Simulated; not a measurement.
# MnSe (F-43m): single point with PBE0

Aim: the single point of MnSe with PBE0.

Program: an electronic-structure code. These are calculated values, not measurements. Logs are shortened: lines on timing, memory, paths and dates and some standing lists are left out, and cuts for length are marked.

**1. Starting point**

It takes space group F-43m (No. 216, cubic). Conventional cell: a = 5.820 Å, b = 5.820 Å, c = 5.820 Å, α = 90.00°, β = 90.00°, γ = 90.00°. Se (site symmetry -43m) has 4 Mn at 2.52 Å as nearest neighbours. Mn (site symmetry -43m) is surrounded by 4 Se at 2.52 Å.

**2. Single point, PBE0, collinear spin, ferromagnetic start**

Input file input:

```
crystal:
  lattice:
    - [0.0, 2.91, 2.91]
    - [2.91, 0.0, 2.91]
    - [2.91, 2.91, 0.0]
  atoms:
    - { symbol: Se, position: [0.75, 0.75, 0.75] }
    - { symbol: Mn, position: [0.0, 0.0, 0.0], spin: 4.0 }
hamiltonian:
  xc: pbe0
  pseudopotentials: { kind: paw }
magnetization:
  spin_polarized: true
kpoints:
  mp_grid: { grid: [6, 6, 6] }
scf:
  occupations: { method: fermi_dirac, width: 0.05 }
output:
  forces: true
  stress: true
  eigenvalues: true
```

Potentials or basis: built-in PAW.

Log:

```text
Warning: output.stress: scf.convergence.dr2_threshold = 1e-7 eV (the SCF's general default) is looser than the 2e-10 eV advised for a printed stress (1e-10 eV for each atom of the cell: 2). What an SCF threshold leaves in a stress goes as its square root, and in the free energy as the threshold itself, and one threshold admits the most on a small cell: of the crystals measured, under no hybrid functional and no lock of the moments, on runs that ended without the residual-converged pass, on stresses that held no estimate of that error, the worst erred by over 100 MPa in a component at 1e-7 eV an atom and by under 5 at 1e-10. Set scf.convergence.dr2_threshold to 2e-10 eV or tighter. The threshold is an SCF's pass mark: one that does not reach it within its budget of iterations ends unconverged, or closes short of it on a stop that the run arms, and scf.convergence.dr2_threshold's page says what that costs each kind of run
Warning: output.stress: scf.exx.energy_threshold = 1e-6 eV is looser than the 2e-8 eV advised for a stress under a hybrid functional (1e-8 eV for each atom of the cell: 2). Every SCF of the exchange loop can meet its threshold on dr2 while the loop round them stops early: no threshold on dr2 bounds what that leaves in the stress. Set scf.exx.energy_threshold to 2e-8 eV or tighter. The threshold is the loop's pass mark: a loop that does not reach it within its budget of cycles ends unconverged, and scf.exx.energy_threshold's page has the law
GPUs: using 1 of 1 available (devices: 1).
Engine: dft, x86_64-unknown-linux-gnu
Pseudopotentials: kind: paw
Pseudopotential: Se, paw, valence charge 16, recommended cutoff 420 eV (normal), Se.paw
Pseudopotential: Mn, paw, valence charge 15, recommended cutoff 420 eV (normal), Mn.paw
Functional definition: PBE0
  parameter a = 0.25
  parameter kappa = 0.804
  parameter beta = 0.06672455060314922
  exchange = (1 - a)*pbe_x(kappa = kappa, mu = beta*pi^2/3) + a*exact_x
  correlation = pbe_c(beta = beta)
device memory: the entry about to start is reckoned to put 0.9 GiB on a device that reports 70.8 GiB free (of which the cap on the GPU budget leaves the run 18.0 GiB)
GPU FFT provider: cuFFT
GPU libraries: cuBLAS 13.8.2, cuFFT 12.4.0, cuSOLVER 12.3.4
Crystal: 2 atoms, lattice volume = 49.284 Å³
Basis set: ecut = 420 eV, 941 PW (Γ), exchange–correlation on 60×60×60 points (8 copies of the dense FFT grid, shifted against one another)
Bands: 22, of which v1, the nominal top of the filled ones, is band 16 counted from 1 (15 counted from 0)
Symmetry: 24 space group operations
Space group: F-43m (ITA 216), of the structure as read, at distance tolerance 3.7e-5 Å
Magnetic group: BNS 216.74 (UNI 1576), of the structure as read, at distance tolerance 3.7e-5 Å
k-points: 16 of 216 (time reversal used)
Non-local potential: Se, projectors of the file, l = 0: 2, l = 1: 2, l = 2: 3, l = 3: 1
Non-local potential: Mn, projectors of the file, l = 0: 3, l = 1: 2, l = 2: 3, l = 3: 1
PAW form: soft (Blöchl's): semilocal exchange-correlation on the pseudo side does not see the compensation charge
PAW frozen core: Se, regenerated for the run's functional, and the local potential with it (the file was generated under x = pbe(κ = 0.804, μ = 0.2195149727645171), c = pbe(β = 0.06672455060314922))
PAW frozen core: Mn, regenerated for the run's functional, and the local potential with it (the file was generated under x = pbe(κ = 0.804, μ = 0.2195149727645171), c = pbe(β = 0.06672455060314922))
PAW one-centre angular grid: Se, 590 points (default); XC on 64 Gauss nodes
PAW one-centre angular grid: Mn, 590 points (default); XC on 64 Gauss nodes
Initial density: superposition of atomic densities (chi_scale 0.1, normalization cell, long waves kept (reshape's long-wave potential 0.00 eV rms))
Starting moments: Σ|m| = 4 μB on 1 of 2 sites
[... 91 lines left out ...]
SCF iter   2: F=-9370.670003 eV  HF=-9370.670003 eV  |F-HF|=1.22e-9  |Δ(HF+E_count)|=   4.39e-9  Δρ=2.40e-6 (↑2.12e-6 ↓2.40e-6)  dr2=2.25e-10  dr2_m=2.20e-9  M=5.000 μB ∫|m|=5.001 μB  ethr=2.17e-12  ⟨swp⟩=4.4  Hψ=2213  notcnv=0
SCF 5 converged in 2 iterations: F = -9370.670003 eV  dr2 = 2.25e-10
  Residual-converged pass: ⟨swp⟩=1.3  Hψ=725  notcnv=0  max |occ|·‖R‖ = 2.4e-6 eV (tolerance 2.4e-6 eV)  dr2=2.25e-10  dr2_m=2.20e-9  dr2_onsite=1.09e-9  max |Δocc| = 7.7e-23
hybrid outer 4: dexx = +1.421e-9 eV, tail = 7.09e-9 eV, Δε = 9.96e-5 eV (about 5.27e-5 eV left of the loop's levels), ΔF = 1.85e-17 eV/Å (tail 5.87e-4)
this state was not tested for a lower state beside it, because the functional holds exact exchange (a hybrid, or Hartree-Fock), whose exchange loop this test does not read (fock_operator); the stability check (scf.self_checks: high) cannot read this state: a pseudopotential is PAW: the check reads norm-conserving sets alone
hybrid SCF converged: 4 outer / 22 inner (+16 warm-up), last move |dexx| = 1.42e-9 eV, tail = 7.09e-9 eV
Magnetization: 5.0000 μB (18.0000 up, 13.0000 down)
Absolute magnetization: 5.0000 μB (∫|ρ↑−ρ↓|, with the PAW one-centre terms)
Spin contamination: 0.0140 ħ² per cell (⟨S²⟩ above its minimum at these occupations)
Per-site moments (μB) at R_I (Å): [(0.05182904197498479, 1.0395552440677456), (4.431731484049681, 1.0395552440677456)]
Free energy (F): -9370.670003 eV
Frozen-core exchange: fock
Harris-Foulkes:  -9370.670003 eV  (|F-HF|=1.22e-9)
Internal energy: -9370.670003 eV  (E = F + TS)
E sigma→0 (E₀):  -9370.670003 eV
Fermi energy:    8.476129 eV
--- Per-component energies (eV) ---
  E_band       = -838.203597
  E_kinetic    = 417.285105
  E_local      = -5134.392559  (includes V_loc(G=0)·N_el)
  E_nonlocal   = -342.499648
  E_hartree    = 2329.302001
  E_xc         = -165.700088
  E_vxc        = -185.042590  (∫ρ·V_xc dr)
  E_exx        = -148.301838  (= α·E_x^exact, valence–valence)
  E_paw        = -3120.716875  (= ΣΔE_a)
  E_vpaw       = 44.446143  (= ΣTr[D̂ρ^β])
  E_aug_tail   = -0.000641  (compensation charges beyond the density's cutoff)
  E_ewald      = -3204.351529
  E_core_change = -1.293933  (= ΣΔE_core)
  E_smearing   = -0.000000  (= −TS)
  E_closure    = -0.000000  (closes the sum)
  Σ components = -9370.670003   (vs F -9370.670003, Δ=1.82e-12)
--- Forces (eV/Å), atoms counted from 1 ---
  atom   1  Se     0.00000000    -0.00000000     0.00000000
  atom   2  Mn    -0.00000000     0.00000000     0.00000000
  max |Σ_I F_I| component: 1.12e-16 eV/Å
--- Stress (GPa, compression-positive) ---
        4.359375       0.000000      -0.000000
        0.000000       4.359375       0.000000
       -0.000000       0.000000       4.359375
  P = ⅓ Tr σ = 4.3594 GPa (43.594 kbar)
--- Band table (eV; the first three rows and the last of 32) ---
  k-point 0 ↑: bands = ["-80.3795", "-47.7677", "-47.7677", "-47.7677", "-43.7865", "-43.7865", "-43.7865", "-43.7823", "-43.7823", "-7.7149", "1.2973", "1.2973", "1.2973", "2.3502", "2.3502", "7.3667", "7.3667", "7.3667", "9.6404", "14.5539", "14.5539", "14.5539"]
  k-point 1 ↑: bands = ["-80.3794", "-47.7678", "-47.7677", "-47.7677", "-43.7868", "-43.7866", "-43.7866", "-43.7822", "-43.7822", "-7.5560", "1.2285", "1.3596", "1.3596", "2.3435", "2.3435", "5.6984", "7.0600", "7.0600", "10.8830", "14.5166", "14.9599", "14.9599"]
  k-point 2 ↑: bands = ["-80.3794", "-47.7680", "-47.7677", "-47.7677", "-43.7873", "-43.7867", "-43.7867", "-43.7822", "-43.7822", "-7.2093", "1.2071", "1.4661", "1.4661", "2.3715", "2.3715", "3.6530", "6.5032", "6.5032", "11.5165", "15.1364", "15.1364", "15.4708"]
  k-point 15 ↓: bands = ["-74.2392", "-43.7747", "-43.7746", "-43.7735", "-43.7686", "-43.7684", "-41.1474", "-41.1451", "-41.1446", "-6.5748", "2.5859", "3.5676", "4.0479", "9.8281", "10.8343", "11.6047", "11.8328", "12.2947", "14.8740", "15.9146", "17.6651", "18.0292"]
```

It took 37 s on 1 × NVIDIA H100 80GB HBM3 with 2 threads of AMD EPYC 7R13 (Zen 3), shared host; peak memory 2.7 GiB.

Results:

| Item | Value |
| --- | --- |
| Free energy | -9370.6700 eV |
| Pressure | 4.4 GPa |
| Band gap on the k mesh | 2.23 eV, indirect (least direct gap 2.27 eV) |
| Net moment | 5.00 μB per cell |
| Absolute moment | 5.00 μB per cell |
| Site moments | Se +0.05; Mn +4.43 μB |

Levels at points of the mesh, in eV from the valence-band top:
Spin up:
| k point | band 14 | band 15 | band 16 | band 17 | band 18 | band 19 | band 20 | band 21 | band 22 |
| --- | --- | --- | --- | --- | --- | --- | --- | --- | --- |
| (0.00, 0.00, 0.00) | -5.02 | -5.02 | 0.00 | 0.00 | 0.00 | 2.27 | 7.19 | 7.19 | 7.19 |
| (0.00, 0.00, -0.50) | -4.95 | -4.95 | -4.72 | -1.13 | -1.13 | 4.17 | 7.62 | 7.62 | 8.74 |
| (0.00, -0.50, -0.50) | -4.89 | -4.89 | -4.09 | -2.80 | -2.80 | 3.79 | 5.45 | 11.43 | 12.56 |
Spin down:
```
             k point  band 9  band 10  band 11  band 12  band 13  band 14  band 15  band 16  band 17  band 18
  (0.00, 0.00, 0.00)  -48.51   -14.83    -2.80    -2.80    -2.80     3.26     3.88     3.88     6.18     6.18
 (0.00, 0.00, -0.50)  -48.51   -14.16    -5.33    -2.82    -2.82     3.62     3.97     3.97     4.93     4.93
(0.00, -0.50, -0.50)  -48.51   -13.94    -5.17    -3.17    -3.17     2.23     3.38     4.33     4.33     4.43
```

Caveat: the magnetic or orbital state may not be the lowest; a cell with one magnetic atom can't hold antiferromagnetic order, which such compounds often take; the PAW data sets come from PBE, with cores solved anew for the run's functional, which leaves a small shift of forces and pressure; the thresholds are loose for stress.
